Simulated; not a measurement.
# How settings move the results for YRh

```
Y Rh
1.0
     3.40700    0.00000    0.00000
     0.00000    3.40700    0.00000
     0.00000    0.00000    3.40700
Y Rh
1 1
Direct
  0.50000 0.50000 0.50000
  0.00000 0.00000 0.00000
```

Atoms are numbered in the order listed.

The cell is COD entry 2310893, as deposited and not checked against the literature; nothing was relaxed.

These are results of DFT, PBE, all-electron LAPW, scalar-relativistic, not measurements.

Numerical set-up: a Γ-centred 11×11×11 k mesh, Fermi–Dirac smearing of 0.05 eV, basis error target 1 meV/atom, no spin polarisation. One setting is then changed at a time.

```
LAPW cutoff (eV)  free energy less the base's (meV/atom)  P (GPa)
      209 (base)                                     0.0     2.66
              90                                    79.4     3.39
             150                                     2.6     2.68
             180                                     0.5     2.67
             320                                    -0.1     2.66
```

Cost: 5 timed runs behind this (inputs of 2 atoms) took 8.7 to 22 s of wall time each (median 13 s), on one thread of Arm Neoverse V1 or Arm Neoverse V2. The hosts were shared, so the times are rough. The program was a development build.
